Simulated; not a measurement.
Input and command of a calculation (plane waves; scalar-relativistic PAW potentials unless the input names others):

```yaml
crystal:
  lattice:
    - [3.0661356693, 0.0, 0.0]
    - [0.0, 3.0661356693, 0.0]
    - [0.0, 0.0, 3.0661356693]
  atoms:
    - { symbol: Ti, position: [0.5, 0.5, 0.5] }
    - { symbol: Ru, position: [0.0, 0.0, 0.0] }
basis:
  ecutwfc: 500
kpoints:
  mp_grid: { grid: [14, 13, 15] }
hamiltonian:
  xc: r2scan
scf:
  occupations: { method: gaussian, width: 0.1 }
  max_iter: 80
output:
  forces: true
  eigenvalues: true
  stress: true
```

```bash
dft run input.yaml --threads 1 --pin off --max-ram 2560MiB --backend cpu --events-out ev --progress --plain --runs-dir out
```

Abridged log:
```
Warning: crystal.symmetry: narrowed to the stabiliser of the k-point mesh — unitary ops 48 → 8; excluded 40 operations that carry a point of the 14×13×15 mesh (shift [0, 0, 0]) off the mesh (the run samples exactly the mesh kpoints.mp_grid names, as under crystal.symmetry.detect: false, and its converged state has the mesh's symmetry, not the crystal's; ε∞, the Born charges and the force constants of a linear response (`dielectric:` by the response, `phonons.method: dfpt`) are averaged over those of the crystal's operations that the state keeps within a tolerance, where `mesh_tensors`, `unaver ...
Basis set: ecut = 500 eV, 739 PW (Γ), exchange–correlation on 96×96×96 points (64 copies of the dense FFT grid, shifted against one another)
Bands: 18, of which v1, the nominal top of the filled ones, is band 14 counted from 1 (13 counted from 0)
Symmetry: 8 space group operations
k-points: 448 of 2730
SCF iter   1: F=—  HF=-8396.763324 eV  |F-HF|=—  |Δ(HF+E_count)|=         —  Δρ=2.24e-2  dr2=2.06e-1  dr2_τ=3.13e-2  ethr=1.77e-3  ⟨swp⟩=4.4  Hψ=32264  notcnv=0
SCF iter   2: F=—  HF=-8396.774751 eV  |F-HF|=—  |Δ(HF+E_count)|=   1.14e-2  Δρ=1.46e-2  dr2=7.32e-2  dr2_τ=1.53e-2  ethr=7.37e-4  ⟨swp⟩=2.0  Hψ=13395  notcnv=0  defer=6
SCF iter   3: F=—  HF=-8396.770616 eV  |F-HF|=—  |Δ(HF+E_count)|=   4.13e-3  Δρ=4.86e-3  dr2=9.35e-3  dr2_τ=7.92e-4  ethr=2.61e-4  ⟨swp⟩=2.1  Hψ=11816  notcnv=0  defer=6
SCF iter   4: F=—  HF=-8396.770171 eV  |F-HF|=—  |Δ(HF+E_count)|=   4.45e-4  Δρ=2.43e-3  dr2=9.44e-4  dr2_τ=1.83e-4  ethr=3.34e-5  ⟨swp⟩=2.0  Hψ=9086  notcnv=0  defer=6
SCF iter   5: F=—  HF=-8396.770435 eV  |F-HF|=—  |Δ(HF+E_count)|=   2.64e-4  Δρ=8.56e-4  dr2=7.08e-5  dr2_τ=7.42e-6  ethr=3.37e-6  ⟨swp⟩=2.4  Hψ=11788  notcnv=0  defer=6
SCF iter   6: F=—  HF=-8396.770489 eV  |F-HF|=—  |Δ(HF+E_count)|=   5.40e-5  Δρ=2.02e-4  dr2=4.99e-6  dr2_τ=4.15e-7  ethr=2.53e-7  ⟨swp⟩=2.5  Hψ=13197  notcnv=0  defer=6
SCF iter   7: F=-8396.770491 eV  HF=-8396.770491 eV  |F-HF|=9.54e-9  |Δ(HF+E_count)|=   2.45e-6  Δρ=2.22e-5  dr2=6.87e-8  dr2_τ=3.97e-9  ethr=3.57e-10  ⟨swp⟩=3.2  Hψ=35845  notcnv=0
the search or the solves at the SCF's close seem to have found levels that the self-consistency loop had missed (the run counts 9). By its estimate they hold under 1e-12 electrons; where the run keeps them, the occupations were computed again with them
SCF 1 converged in 7 iterations: F = -8396.770491 eV  dr2 = 6.87e-8
SCF converged after 7 iterations
Free energy (F): -8396.770491 eV
Harris-Foulkes:  -8396.770491 eV  (|F-HF|=9.54e-9)
Internal energy: -8396.768205 eV  (E = F + TS)
E sigma→0 (E₀):  -8396.769348 eV
Entropy (-TS):   -0.002286 eV (-1.143 meV/atom)
Fermi energy:    19.334292 eV
--- Forces (eV/Å), atoms counted from 1 ---
  atom   1  Ti     0.00000000     0.00000000     0.00000000
  atom   2  Ru     0.00000000     0.00000000     0.00000000
--- Stress (GPa, compression-positive) ---
        0.385953       0.000000       0.000000
        0.000000      -0.167641       0.000000
        0.000000       0.000000      -0.042505
  P = ⅓ Tr σ = 0.0586 GPa (0.586 kbar)
```

One setting here is unusual or wrong in general: a mesh that breaks the symmetry (kpoints.mp_grid.grid: [14, 14, 14] → [14, 13, 15]). For this cell it did little harm to the result: the run converged in 7 SCF iterations with an energy at zero smearing 0.04 meV/atom above the reference's, pressure 0.06 GPa, largest force 0.000 eV/Å, no gap on the mesh. The program drops the symmetry operations that the mesh breaks, which leaves more k-points to solve, 448 here. The stress tensor, though, breaks the crystal's symmetry by up to 0.33 GPa, which comes from the mesh. A reference run on usual settings, whose relaxation ended at this geometry, converged, and the end of its own relaxation has pressure 0.00 GPa, largest force 0.000 eV/Å, no gap on the mesh.

The run took 34 s on 1 thread of Arm Neoverse V1 (shared host), peak memory 0.56 GiB.